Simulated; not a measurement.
Single points with PBE, PAW, spin-restricted, at the geometries given.

**Question.** Rank them by the largest force on an atom, smallest first.
A.
CsAuCl3 (420 eV, 7×7×7 mesh on the cell that ran, as a rule the primitive one, fermi-dirac 0.1 eV)
Space group I4/mmm (No. 139). a = 6.930 Å, b = 6.930 Å, c = 10.080 Å, α = 90.00°, β = 90.00°, γ = 90.00°
| atom | site | symmetry | x | y | z |
| --- | --- | --- | --- | --- | --- |
| Au | 2b | 4/mmm | 0.5000 | 0.5000 | 0.0000 |
| Au | 2a | 4/mmm | 0.0000 | 0.0000 | 0.0000 |
| Cs | 4d | -4m2 | 0.5000 | 0.0000 | 0.7500 |
| Cl | 8h | m.2m | 0.2351 | 0.2351 | 0.0000 |
| Cl | 4e | 4mm | 0.0000 | 0.0000 | 0.7282 |
B.
ZrCl (420 eV, 10×10×10 mesh on the cell that ran, as a rule the primitive one, fermi-dirac 0.1 eV)
```
Zr Cl
1.0
     3.35933    0.00000    0.00000
    -1.67967    2.90927    0.00000
    -1.67967    0.96976    8.97298
Zr Cl
2 2
Cartesian
  -1.6797 2.9093 5.6314
  1.6797 0.9698 3.3415
  0.0000 1.9395 1.5712
  0.0000 1.9395 7.4018
```
C.
TlCl2 (420 eV, 9×9×9 mesh on the cell that ran, as a rule the primitive one, fermi-dirac 0.0374 eV)
```
Tl Cl
1.0
     0.00000    3.40943    3.40943
     3.40943    0.00000    3.40943
     3.40943    3.40943    0.00000
Tl Cl
1 2
Direct
  0.00000 0.00000 0.00000
  0.25000 0.25000 0.25000
  0.75000 0.75000 0.75000
```

**Answer.** C (0.00 eV/Å), A (0.58 eV/Å), B (0.87 eV/Å).

Origins: ZrCl, a known structure type with other elements, at an estimated volume; CsAuCl3, a database entry at a rescaled volume; TlCl2, a known structure type with other elements, at an estimated volume. Caveats for one or more cells: atoms or cell far from equilibrium; many states at the Fermi level without spin polarisation, so a magnetic state may lie lower.

Run times: 3 timed runs behind this (inputs of 3 to 10 atoms) took 15 to 79 s of wall time each, on one thread (processor not recorded). The program was a development build.
